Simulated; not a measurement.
**WO3: single point with PBE**

Crystal: WO3.

```
CELL_PARAMETERS angstrom
3.80620 0.00000 0.00000
0.00000 3.80620 0.00000
0.00000 0.00000 3.80620
ATOMIC_POSITIONS crystal
W 0.00000 0.00000 0.00000
O 0.50000 0.00000 0.00000
O 0.00000 0.50000 0.00000
O 0.00000 0.00000 0.50000
```

The cell comes from a database or a generator and needn't be the stable form of this composition.

* Program: an electronic-structure code
* Task: single point
* Functional: PBE
* Potentials or basis: built-in PAW
* Cutoff: 420 eV (not typed: the program's choice for these potentials)
* k mesh: 7 × 7 × 7
* Occupations: fermi-dirac, width 0.05 eV
* Spin: no spin polarisation

* Pressure: 3.8 GPa
* Band gap on the k mesh: 0.71 eV, indirect (least direct gap 1.68 eV)

Levels at points of the mesh, in eV from the valence-band top:
```tsv
k point	band 14	band 15	band 16	band 17	band 18	band 19
(0.00, 0.00, 0.00)	-0.97	-0.97	-0.97	0.71	0.71	0.71
```

It took 1.2 s on 2 threads of Arm Neoverse V1 (shared host), peak memory 0.3 GiB.

Caveat: odd divisions of the mesh miss points on the zone boundary, where band edges often lie, so the gap on the mesh can be too wide; the pressure holds a Pulay correction of +0.6 GPa for the finite cutoff; spin-orbit coupling is left out, which moves the levels of the heavy elements. A k mesh can miss the band edges.
